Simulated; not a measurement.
The cell is COD entry 9008867, as deposited and not checked against the literature; nothing was relaxed.

CuI: DFT, PBE, all-electron LAPW, scalar-relativistic.

```yaml
crystal:
  lattice:
    - [4.3100002207, 0.0, 0.0]
    - [-2.1550001104, 3.7325696814, 0.0]
    - [0.0, 0.0, 7.09]
  atoms:
    - { symbol: Cu, position: [0.3333333333, 0.6666666667, 0.0] }
    - { symbol: Cu, position: [0.6666666667, 0.3333333333, 0.5] }
    - { symbol: I, position: [0.3333333333, 0.6666666667, 0.385] }
    - { symbol: I, position: [0.6666666667, 0.3333333333, 0.885] }
kpoints:
  mp_grid: { grid: [10, 10, 5] }
  band_path:
    path:
      - [0.0, 0.0, 0.0]
      - [0.5, 0.0, 0.0]
      - [0.3333333333, 0.3333333333, 0.0]
      - [0.0, 0.0, 0.0]
      - [0.0, 0.0, 0.5]
      - [0.5, 0.0, 0.5]
      - [0.3333333333, 0.3333333333, 0.5]
      - [0.0, 0.0, 0.5]
      - [0.5, 0.0, 0.5]
    npoints: 8
scf:
  occupations: { method: fermi_dirac, width: 0.05 }
hamiltonian:
  xc: pbe
  pseudopotentials: { kind: all_electron, lapw: { basis_error: 0.0005 } }
output:
  forces: true
  stress: true
  eigenvalues: true
  fatbands: true
  populations: true
  dos: { projected: true, de: 0.2, e_range: [-14, 8] }
```

Output:

```
Cu: projections on atomic orbitals take those of the free atom 1s2 2s2 2p6 3s2 3p6 3d10 4s1, of charge +0.00 (hamiltonian.pseudopotentials.projection_atoms)
I: projections on atomic orbitals take those of the free atom 1s2 2s2 2p6 3s2 3p6 3d10 4s2 4p6 4d10 5s2 5p5, of charge +0.00 (hamiltonian.pseudopotentials.projection_atoms)
LAPW: plane waves up to 8.975 Å⁻¹, error target 5.0e-4 eV per atom; small_component_spin mean_spin; Cu in spheres of 1.296 Å, 19 of its electrons in bands, Dirac shells []; I in spheres of 1.322 Å, 25 of its electrons in bands, Dirac shells []
Engine: dft
Pseudopotentials: kind: all_electron
Pseudopotential: Cu, LAPW, valence charge 19, Koelling and Harmon's equation, gaussian nucleus
Pseudopotential: I, LAPW, valence charge 25, Koelling and Harmon's equation, gaussian nucleus
Functional definition: PBE
  parameter kappa = 0.804
  parameter beta = 0.06672455060314922
  exchange = pbe_x(kappa = kappa, mu = beta*pi^2/3)
  correlation = pbe_c(beta = beta)
Crystal: 4 atoms, lattice volume = 114.059 Å³
Basis set: ecut = 306.89896631433345 eV, 1389 PW (Γ), exchange–correlation at level 2
Bands: 53, of which v1, the nominal top of the filled ones, is band 44 counted from 1 (43 counted from 0)
Symmetry: 12 space group operations
Space group: P63mc (ITA 186), of the structure as read, at distance tolerance 4.8e-5 Å
k-points: 42 of 500 (time reversal used)
Non-local potential: Cu, projectors of the file, none
Non-local potential: I, projectors of the file, none
Initial density: superposition of atomic densities (chi_scale 0.1, normalization cell, long waves kept (reshape's long-wave potential 0.00 eV rms))
Initial wavefunctions: plane waves of lowest kinetic energy (no species holds an atomic orbital)
Functional: x = pbe(κ = 0.804, μ = 0.2195149727645171), c = pbe(β = 0.06672455060314922)
iter 1 solved again at ethr=3.30e-4 eV; its pass at ethr=1.00e-1 eV (dr2=2.90e-1 eV) is discarded
SCF iter   1: F=—  HF=-477353.300577 eV  |F-HF|=—  |Δ(HF+E_count)|=         —  Δρ=1.62e-2  dr2=2.92e-1  ethr=3.30e-4  ⟨swp⟩=2.7  Hψ=14902  notcnv=0
preconditioner: auto → Resta (q_TF=auto, 2.613 Å⁻¹)  ε∞=6.7  [insulator: Δε(μ)=0.443 eV  Ē_g=8.747 eV  σ=0.050 eV  W_gap=0.97  n_scr=34 (ndim 8)  ℏωp=20.9 eV  f_vac=0.215  D(μ)=0.00/eV (n_scr^D=0)  ε∞_Penn≈6.7]
SCF iter   2: F=—  HF=-477353.865213 eV  |F-HF|=—  |Δ(HF+E_count)|=   5.65e-1  Δρ=1.12e-2  dr2=2.55e-1  ethr=3.30e-4  ⟨swp⟩=3.0  Hψ=7539  notcnv=0
SCF iter   3: F=—  HF=-477352.969226 eV  |F-HF|=—  |Δ(HF+E_count)|=   8.96e-1  Δρ=7.07e-3  dr2=7.36e-2  ethr=2.89e-4  ⟨swp⟩=3.0  Hψ=7152  notcnv=0
SCF iter   4: F=—  HF=-477352.897516 eV  |F-HF|=—  |Δ(HF+E_count)|=   7.17e-2  Δρ=2.99e-3  dr2=1.19e-2  ethr=8.36e-5  ⟨swp⟩=3.0  Hψ=7129  notcnv=0
iter 5 solved again at ethr=1.02e-6 eV; its pass at ethr=1.35e-5 eV (dr2=8.97e-4 eV) is discarded
SCF iter   5: F=—  HF=-477352.892433 eV  |F-HF|=—  |Δ(HF+E_count)|=         —  Δρ=6.58e-4  dr2=8.94e-4  ethr=1.02e-6  ⟨swp⟩=2.0  Hψ=10921  notcnv=0
the basis was enlarged: its passes take 550.4 KiB over the memory plan, 1 of 1 planned eigensolver slots
SCF iter   6: F=—  HF=-477352.893181 eV  |F-HF|=—  |Δ(HF+E_count)|=   7.48e-4  Δρ=2.79e-4  dr2=2.04e-4  ethr=1.02e-6  ⟨swp⟩=3.0  Hψ=6693  notcnv=0
SCF iter   7: F=—  HF=-477352.893223 eV  |F-HF|=—  |Δ(HF+E_count)|=   4.16e-5  Δρ=1.83e-4  dr2=8.08e-5  ethr=2.32e-7  ⟨swp⟩=3.0  Hψ=6491  notcnv=0
SCF iter   8: F=—  HF=-477352.893294 eV  |F-HF|=—  |Δ(HF+E_count)|=   7.13e-5  Δρ=4.17e-5  dr2=4.28e-6  ethr=9.18e-8  ⟨swp⟩=3.0  Hψ=6973  notcnv=0
SCF iter   9: F=—  HF=-477352.893300 eV  |F-HF|=—  |Δ(HF+E_count)|=   6.59e-6  Δρ=1.33e-5  dr2=2.74e-7  ethr=4.86e-9  ⟨swp⟩=3.0  Hψ=7063  notcnv=0
SCF iter  10: F=—  HF=-477352.893301 eV  |F-HF|=—  |Δ(HF+E_count)|=   8.27e-7  Δρ=4.34e-6  dr2=3.34e-8  ethr=3.12e-10  ⟨swp⟩=3.0  Hψ=7074  notcnv=0
SCF iter  11: F=-477352.893301 eV  HF=-477352.893301 eV  |F-HF|=1.16e-9  |Δ(HF+E_count)|=   2.22e-8  Δρ=1.16e-6  dr2=3.02e-9  ethr=3.79e-11  ⟨swp⟩=3.0  Hψ=7116  notcnv=0
SCF 1 converged in 11 iterations: F = -477352.893301 eV  dr2 = 3.02e-9
NSCF: frozen V_eff on 65 k-points
SCF converged after 11 iterations
Free energy (F): -477352.893301 eV
Harris-Foulkes:  -477352.893301 eV  (|F-HF|=1.16e-9)
Internal energy: -477352.893301 eV  (E = F + TS)
E sigma→0 (E₀):  -477352.893301 eV
Entropy (-TS):   -0.000000 eV (-0.000 meV/atom)
Fermi energy:    9.548389 eV
--- Per-component energies (eV) ---
  E_band       = -3709.032869
  E_kinetic    = 501502.421519
  E_xc         = -13563.647055
  E_electrostatic = -965291.667765  (all electrons and nuclei)
  E_smearing   = -0.000000  (= −TS)
  E_closure    = 0.000000  (closes the sum)
  E_atoms      = -477341.821958  (free atoms, spherical and without spin; not in F)
  Σ components = -477352.893301   (vs F -477352.893301, Δ=0.00e0)
  Basis errors (estimates in eV, not in F): energy 2.3e-4 per atom: plane waves 2.0e-4 (1.2e-4 summed), levels above the bands 9.8e-65, relativity 2.6e-8, radial functions 2.1e-5, core shells 1.0e-8; eigenvalues (radial functions only) 4.3e-7; not estimated: angular momenta, meshes, grids; target (lapw.basis_error) 5.0e-4; muffin-tin radii Cu 1.296 Å, I 1.322 Å
--- Forces (eV/Å), atoms counted from 1 ---
  atom   1  Cu     0.00000000    -0.00000000     0.14630423
  atom   2  Cu     0.00000000     0.00000000     0.14630423
  atom   3  I     -0.00000000    -0.00000000    -0.14630605
  atom   4  I      0.00000000     0.00000000    -0.14630605
  max |Σ_I F_I| component: 3.63e-6 eV/Å
--- Stress (GPa, compression-positive) ---
       -0.116700      -0.000000       0.000000
       -0.000000      -0.116700       0.000000
        0.000000       0.000000      -0.985102
  P = ⅓ Tr σ = -0.4062 GPa (-4.062 kbar)
--- Band table (eV; the first three rows and the last of 42) ---
  k-point 0: bands = ["-166.9704", "-166.9704", "-113.9641", "-113.9641", "-113.9641", "-113.9641", "-113.9569", "-113.9569", "-102.4681", "-102.4681", "-59.8890", "-59.8890", "-59.8890", "-59.8890", "-59.8730", "-59.8729", "-36.7581", "-36.7581", "-36.7581", "-36.7581", "-36.7487", "-36.7487", "-36.7484", "-36.7484", "-36.7481", "-36.7481", "-4.9815", "-4.4791", "3.5744", "5.2947", "5.2947", "5.3442", "5.3442", "5.5180", "7.1229", "7.1229", "7.2285", "7.2285", "7.2848", "8.3587", "8.3587", "8.7915", "8.9547", "8.9547", "10.0566", "10.8377", "13.8148", "13.8148", "13.9657", "14.8791", "14.8791", "16.6378", "17.0187"]
  k-point 1: bands = ["-166.9704", "-166.9704", "-113.9641", "-113.9641", "-113.9641", "-113.9641", "-113.9569", "-113.9569", "-102.4681", "-102.4681", "-59.8890", "-59.8890", "-59.8890", "-59.8890", "-59.8730", "-59.8729", "-36.7581", "-36.7581", "-36.7581", "-36.7581", "-36.7487", "-36.7487", "-36.7484", "-36.7484", "-36.7482", "-36.7482", "-4.9382", "-4.5325", "3.7403", "5.2979", "5.2979", "5.3067", "5.3380", "5.3380", "7.1359", "7.1359", "7.2219", "7.2219", "7.3629", "8.4084", "8.4084", "8.4090", "8.8903", "8.8903", "10.5904", "10.9074", "13.7344", "13.8662", "13.8662", "14.7034", "14.7034", "16.0056", "17.0762"]
  k-point 2: bands = ["-166.9704", "-166.9704", "-113.9641", "-113.9641", "-113.9641", "-113.9641", "-113.9569", "-113.9569", "-102.4681", "-102.4681", "-59.8890", "-59.8890", "-59.8890", "-59.8890", "-59.8730", "-59.8730", "-36.7581", "-36.7581", "-36.7581", "-36.7581", "-36.7487", "-36.7487", "-36.7483", "-36.7483", "-36.7482", "-36.7482", "-4.8207", "-4.6662", "4.1890", "4.7832", "5.3079", "5.3079", "5.3232", "5.3232", "7.1674", "7.1674", "7.2006", "7.2006", "7.5844", "7.9314", "8.5457", "8.5457", "8.7296", "8.7296", "11.0843", "11.1334", "13.8194", "14.0422", "14.0422", "14.3499", "14.3499", "14.7982", "17.4054"]
  k-point 41: bands = ["-166.9704", "-166.9704", "-113.9641", "-113.9641", "-113.9641", "-113.9641", "-113.9569", "-113.9569", "-102.4681", "-102.4681", "-59.8890", "-59.8890", "-59.8890", "-59.8890", "-59.8730", "-59.8730", "-36.7580", "-36.7580", "-36.7579", "-36.7578", "-36.7486", "-36.7486", "-36.7484", "-36.7483", "-36.7482", "-36.7482", "-4.3384", "-4.3167", "3.6871", "3.7114", "4.5686", "4.7078", "5.4463", "5.5051", "7.0542", "7.0791", "7.2077", "7.2223", "7.3488", "7.3591", "7.4546", "7.5444", "7.8617", "7.9481", "12.1770", "12.3358", "13.6447", "14.3397", "14.4862", "14.8958", "16.2653", "16.2838", "17.4749"]
--- Löwdin populations: 4 sites ---
  site symbol       q [e]
     0     Cu     28.5518
     1     Cu     28.5518
     2      I     53.2793
     3      I     53.2793
  spilling = 0.002060 (of n_electrons = 164.000000)
```

populations.tsv:

```
# site	symbol	l	j	q
# orbitals = lowdin
# n_electrons = 164.000000
# spilling = 0.002060
# projection_atom_Cu: 1s2 2s2 2p6 3s2 3p6 3d10 4s1
# projection_atom_I: 1s2 2s2 2p6 3s2 3p6 3d10 4s2 4p6 4d10 5s2 5p5
0	Cu	0_1S	-	1.999997
0	Cu	0_2S	-	1.999860
0	Cu	0_3S	-	1.995979
0	Cu	0_4S	-	0.637251
0	Cu	1_2P	-	6.000000
0	Cu	1_3P	-	5.999749
0	Cu	2_3D	-	9.918981
1	Cu	0_1S	-	1.999997
1	Cu	0_2S	-	1.999860
1	Cu	0_3S	-	1.995979
1	Cu	0_4S	-	0.637251
1	Cu	1_2P	-	6.000000
1	Cu	1_3P	-	5.999749
1	Cu	2_3D	-	9.918981
2	I	0_1S	-	2.000000
2	I	0_2S	-	1.999982
2	I	0_3S	-	1.999737
2	I	0_4S	-	1.996717
2	I	0_5S	-	1.894348
2	I	1_2P	-	6.000000
2	I	1_3P	-	5.999988
2	I	1_4P	-	5.998931
2	I	1_5P	-	5.390058
2	I	2_3D	-	10.000000
2	I	2_4D	-	9.999508
3	I	0_1S	-	2.000000
3	I	0_2S	-	1.999982
3	I	0_3S	-	1.999737
3	I	0_4S	-	1.996717
3	I	0_5S	-	1.894348
3	I	1_2P	-	6.000000
3	I	1_3P	-	5.999988
3	I	1_4P	-	5.998931
3	I	1_5P	-	5.390058
3	I	2_3D	-	10.000000
3	I	2_4D	-	9.999508
```

Cost: the run behind this (4 atoms in its input) took 4.9 min (wall time) on one thread (processor not recorded). The program was a development build.
